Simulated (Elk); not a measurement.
**Doping ScAl through the nuclear charge of Al**

In a virtual crystal each site holds one averaged atom with a fractional nuclear charge, a model of a random alloy or of doping without local disorder.

The cell is held:

```
cell (Å)
  3.3703 0.0000 0.0000
  0.0000 3.3703 0.0000
  0.0000 0.0000 3.3703
atom  nuclear charge  fractional position
  1  21.00  0.5000 0.5000 0.5000
  2  13.00  0.0000 0.0000 0.0000
```

The cell is Materials Project entry mp-331, used as a structure alone.

Level of theory: DFT with LDA, scalar-relativistic, in Elk 11.2.3 (with local patches); a Γ-centred 9×9×9 k mesh, Fermi–Dirac smearing of 0.054 eV, R·Kmax = 7.5, lmax = 8, sphere radii Sc 2.64, Al 2.42 bohr, no spin polarisation. all-electron APW+lo with Dirac cores.

Elk's basis wasn't converged run by run.

Atom 2 changes charge, and the electrons follow. A fractional atom takes the basis of the next heavier element. The Sc 2p3/2 level counts as depth below the Fermi level (valence top where gapped). N(EF) comes from the interpolated density of states, gaps from the mesh and a band path.

```json
{"charges": "13.00 (Al)", "gap (eV)": "0.00", "N(EF), interpolated DOS (states/eV/atom)": "0.42", "sphere electrons − Z, atom 2": "-1.350", "interstitial electrons": "2.722", "Sc 2p3/2 (eV)": "380.59"}
{"charges": "13.10 (Al–Si)", "gap (eV)": "0.00", "N(EF), interpolated DOS (states/eV/atom)": "0.53", "sphere electrons − Z, atom 2": "-1.362", "interstitial electrons": "2.734", "Sc 2p3/2 (eV)": "380.66"}
{"charges": "13.20 (Al–Si)", "gap (eV)": "0.00", "N(EF), interpolated DOS (states/eV/atom)": "0.71", "sphere electrons − Z, atom 2": "-1.375", "interstitial electrons": "?", "Sc 2p3/2 (eV)": "380.71"}
{"charges": "13.30 (Al–Si)", "gap (eV)": "0.00", "N(EF), interpolated DOS (states/eV/atom)": "0.80", "sphere electrons − Z, atom 2": "?", "interstitial electrons": "2.756", "Sc 2p3/2 (eV)": "380.74"}
{"charges": "host + 0.30 e on a uniform background", "gap (eV)": "0.00", "N(EF), interpolated DOS (states/eV/atom)": "0.73", "sphere electrons − Z, atom 2": "-1.286", "interstitial electrons": "2.847", "Sc 2p3/2 (eV)": "380.51"}
```

Fill in "sphere electrons − Z, atom 2" for the row "13.30 (Al–Si)".

-1.377.

Fill in "interstitial electrons" for the row "13.20 (Al–Si)".

2.748.

One more run of the series gave gap (eV) = 0.00, N(EF), interpolated DOS (states/eV/atom) = 0.63, sphere electrons − Z, atom 2 = -1.369, interstitial electrons = 2.741, Sc 2p3/2 (eV) = 380.69. Which charges did it have?

13.15 (Al–Si). Other candidates weren't computed, and some may come near.

Test the rigid-band picture on the row 13.10 (Al–Si).

It adds 0.10 electrons a cell. With a mean N(EF) of 0.95 states/eV a cell, rigid bands would move the Fermi level by +0.11 eV. The Sc 2p3/2 level deepens by +0.07 eV. The two needn't agree, since the added charge also shifts the potential at the watched atom.

Cost: 6 timed runs behind this (inputs of 2 atoms) took 15 to 18 s of wall time each (median 16 s), on one thread of Arm Neoverse N1. Launch command: `OMP_NUM_THREADS=1 elk`. The machines were shared, so the times are rough.
